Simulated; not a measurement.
InGaAs2 (P-4m2) from a database structure, relaxed with r2SCAN, was run under altered settings. All numbers are computed, without spin polarisation but where a row says otherwise.

```
CELL_PARAMETERS angstrom
4.15600 0.00000 0.00000
0.00000 4.15600 0.00000
0.00000 0.00000 5.91353
ATOMIC_POSITIONS crystal
In 0.00000 0.00000 0.50000
Ga 0.50000 0.50000 0.00000
As 0.50000 0.00000 0.76993
As 0.00000 0.50000 0.23007
```

The base run's other keys:
```yaml
kpoints:
  mp_grid: { grid: [4, 4, 2] }
hamiltonian:
  xc: hse06
scf:
  occupations: { method: fermi_dirac, width: 0.02 }
  n_extra_bands: 5
```

It takes 20 iterations with 1955 plane waves at 420 eV and 12 k points, and leaves a mean stress of +0.18 GPa. The gap over this mesh is 0.663 eV. It ran on 4 threads of Arm Neoverse N1, with other jobs on the host.

Outcomes, with energy and stress as changes against the base:
```csv
setting,outcome,ΔF (meV/atom),Δ mean stress (GPa),gap on the mesh (eV),iterations,wall time
"PBE hybrid, exx coeff 0.4, omega 0.1 1/Å",converged,–,-1.4,1.666,34,50 s
"PBE hybrid, exx coeff 0.15, omega 0.2078 1/Å",converged,–,+0.8,0.321,19,35 s
"PBE hybrid, exx coeff 0.4, omega 0.2078 1/Å",converged,–,-1.1,1.214,30,47 s
basis.xc_grid: 1,converged,0.0,0.0,0.663,20,35 s
```
A dash marks a value that wasn't obtained or can't be compared. Stress is positive in compression. The base took 36 s. The base's mesh is coarse for a hybrid, so its own values aren't converged.

- PBE hybrid, exx coeff 0.4, omega 0.1 1/Å. That is 40 % exact exchange, screened with ω = 0.1 1/Å, against HSE06's 25 % screened at 0.208 1/Å. The mean stress moves by -1.4 GPa and the gap on the mesh by +1.003 eV (to 1.666). Totals of different functionals aren't comparable. The program warns that on this mesh the truncation of the exchange isn't bounded, so part of the change can be an error of the mesh.
- PBE hybrid, exx coeff 0.15, omega 0.2078 1/Å. That is 15 % exact exchange, screened with ω = 0.2078 1/Å, against HSE06's 25 % screened at 0.208 1/Å. The mean stress moves by +0.8 GPa and the gap on the mesh by -0.342 eV (to 0.321). Totals of different functionals aren't comparable.
- PBE hybrid, exx coeff 0.4, omega 0.2078 1/Å. That is 40 % exact exchange, screened with ω = 0.2078 1/Å, against HSE06's 25 % screened at 0.208 1/Å. The mean stress moves by -1.1 GPa and the gap on the mesh by +0.551 eV (to 1.214). Totals of different functionals aren't comparable.

Within 1 meV an atom, 0.1 GPa and 0.005 eV of the base stay: basis.xc_grid: 1.

Spin-orbit coupling is left out, which matters wherever the heavy atoms make up the band edges.

The program warns that its thresholds are loose for a hybrid's stress.

The meshes of the hybrids are coarse, so their gaps aren't converged to the digits shown.
